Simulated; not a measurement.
Runs of the program on BW. It takes space group Cmcm (No. 63, orthorhombic). The conventional cell has a = 3.162 Å, b = 8.482 Å, c = 3.095 Å, α = 90.00°, β = 90.00°, γ = 90.00°. Around W (site symmetry m2m) lie 7 B at 2.32 to 2.50 Å. B (site symmetry m2m) is surrounded by 2 B at 1.86 Å. The cell comes from a database or a generator and needn't be the stable form of this composition.

| level | gap on the mesh (eV) | pressure (GPa) | relaxed volume (Å³/atom) |
| --- | --- | --- | --- |
| PBEsol+D3(BJ)-ATM | none | 0.0 | (a) |
| PBEsol | none | 0.0 | 10.26 |
| PBEsol+D3(BJ) | none | 0.0 | 10.04 |
| PBEsol+D4 | none | 0.0 | 10.13 |

Alike in all rows: task relaxation of cell and atoms; potentials or basis built-in PAW; no spin polarisation; cell relaxed; k mesh 9 × 9 × 9; cutoff (eV) 420; smearing fermi-dirac 0.05 eV.

Question: Fill in the values left out.

Answer: (a) 10.09.

Caveats: the plane-wave basis is chosen anew once the cell has moved, so the energies of steps on either side of that aren't comparable; the PAW data sets come from PBE, with cores solved anew for the run's functional, which leaves a small shift of forces and pressure; pairwise dispersion overbinds metals, which lowers pressure and volume (some runs).

A k mesh can miss the band edges, and the runs leave out spin-orbit coupling on W.

A gap of «none» marks a metal or a gap under the smearing width.

Run times: 4 timed runs behind this (inputs of 4 atoms) needed 24 to 31 s of wall time each, on 2 threads of Arm Neoverse V1. Among them: PBEsol+D4 cell relaxation, 24 s; PBEsol cell relaxation, 25 s; PBEsol+D3(BJ) cell relaxation, 29 s. The times give a sense of scale, and aren't a controlled comparison. The hosts were shared with other jobs. The program was a development build.
